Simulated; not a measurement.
Runs of the program on Pb. Symmetry: Fm-3m, No. 225, cubic system. Conventional cell: a = 4.950 Å, b = 4.950 Å, c = 4.950 Å, α = 90.00°, β = 90.00°, γ = 90.00°. Around Pb (site symmetry m-3m) lie 12 Pb at 3.50 Å.

| task | level | potentials or basis | spin | cell | k mesh | cutoff (eV) | smearing | moments locked | basis error allowed | mesh quality | gap on the mesh (eV) | pressure (GPa) | moment (μB) |
| --- | --- | --- | --- | --- | --- | --- | --- | --- | --- | --- | --- | --- | --- |
| band structure | RPBE | all-electron LAPW, scalar-relativistic | collinear, ferromagnetic start, moments held on the sites | volume scaled by 1.15 | 9 × 9 × 9 | 125 | tetrahedron | each atom's moment, at its start value | 0.002 eV/atom | not flagged | - | - | 0.67 |
| single point | PBE | all-electron LAPW, scalar-relativistic | off | as given | 4 × 4 × 4 | 135 | fermi-dirac 0.04 eV | - | 0.003 eV/atom | coarse | none | 1.9 | - |
| single point | PBEsol+D3(BJ) | all-electron LAPW, inner shells corrected to Dirac's equation | off | cell strained at random at fixed volume | 9 × 9 × 9 | 175 | fermi-dirac 0.05 eV | - | 0.0005 eV/atom | not flagged | none | -2.9 | - |
| band structure | PBE | all-electron LAPW, scalar-relativistic | collinear, ferromagnetic start | cell strained at random at fixed volume | 9 × 9 × 9 | 145 | gaussian 0.1 eV | - | 0.002 eV/atom | not flagged | - | 2.3 | 0.00 |
| band structure | r2SCAN | all-electron LAPW, inner shells corrected to Dirac's equation | collinear, ferromagnetic start | volume scaled by 0.8 | 9 × 9 × 9 | 187 | fermi-dirac 0.01 eV | - | 0.001 eV/atom | not flagged | - | (a) | 0.00 |

Q: Fill in the values left out.

A: (a) 20.2.

Caveats: some runs use coarse meshes; spin-orbit coupling is left out, which moves the levels of the heavy elements (some runs); the starting moments weren't kept (some runs); the SCF stop doesn't bound the stress (some runs); each atom's moment is held at its typed value, so this isn't a free magnetic state (some runs); with tetrahedron occupations forces and stress needn't match the slope of the energy (some runs); pairwise dispersion overbinds metals, which lowers pressure and volume (some runs).

A k mesh can miss the band edges, and the runs leave out spin-orbit coupling on Pb.

A gap of «none» marks a metal or a gap under the smearing width.

Wall times: PBE single point, 1.3 s; RPBE band structure, 19 s; r2SCAN band structure, 24 s; PBEsol+D3(BJ) single point, 35 s; PBE band structure, 93 s. They ran on one thread of Arm Neoverse V1 or Arm Neoverse V2. Launch command: `dft run input.yaml --threads 1 --pin off --max-ram 2560MiB --backend cpu --events-out ev --progress --plain --runs-dir out`. The times give a sense of scale, and aren't a controlled comparison. The hosts were shared, and the program was a development build.
